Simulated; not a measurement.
# What moves the field gradients of HfBe13?

Cell of run 1: a Materials Project structure (computed, not necessarily an observed phase).

```cif
data_HfBe13
_symmetry_space_group_name_H-M 'Fm-3c'
_symmetry_Int_Tables_number 226
_cell_length_a 9.9611
_cell_length_b 9.9611
_cell_length_c 9.9611
_cell_angle_alpha 90.000
_cell_angle_beta 90.000
_cell_angle_gamma 90.000
loop_
_atom_site_label
_atom_site_type_symbol
_atom_site_symmetry_multiplicity
_atom_site_Wyckoff_symbol
_atom_site_fract_x
_atom_site_fract_y
_atom_site_fract_z
Hf Hf 8 a 0.2500 0.7500 0.7500
Be3 Be 96 i 0.1162 0.6777 0.5000
Be5 Be 8 b 0.0000 0.5000 0.5000
```

One atom of each set is listed; the run and its k-mesh use a cell of 28 atoms with edges of 7.04, 7.04, 7.04 Å.

All runs are DFT with the program (plane waves and PAW, scalar-relativistic unless spin–orbit coupling is named, Γ-centred meshes, Fermi–Dirac smearing where given) in this cell.

Run 1: PBE, atoms as given; 420 eV, 6×6×6 k-points, smearing 0.05 eV.
Run 2: r2SCAN, atoms as given; 500 eV, 6×6×6 k-points, smearing 0.05 eV.
Run 3: PBE with spin–orbit coupling, atoms as given; 420 eV, 6×6×6 k-points, smearing 0.05 eV.

Q: What does each run give, and what moves the gradients most?

A: 

```json
{"run": "1", "Be3 V_zz (η)": "-0.12 (0.83)"}
{"run": "2", "Be3 V_zz (η)": "-0.10 (0.95)"}
{"run": "3", "Be3 V_zz (η)": "-0.12 (0.82)"}
```

V_zz in 10²¹ V/m²; 1 of the 3 sets of like atoms are followed. Against run 1, the gradient tensors on these sites move by at most 0.01 in run 2, 0.00 in run 3. Taken one at a time, the functional (r2SCAN with its higher cutoff) moves the tensors on these sites by up to 0.01 (largest principal value of the change, on Be3), spin–orbit coupling by 0.00.

In runs 1, 2, 3 there is no gap above 0.1 eV, so the gradients can move by 10 % or more with the k-mesh.

Time and hardware: 3 timed runs behind this (inputs of 28 atoms) needed 35 s to 6.6 min of wall time each, on one thread of Arm Neoverse V1. Launch command: `dft run input.yaml --threads 1 --pin off --max-ram 2560MiB --backend cpu --events-out ev --progress --plain --runs-dir out`. The hosts were shared with other jobs. The program was a development build.
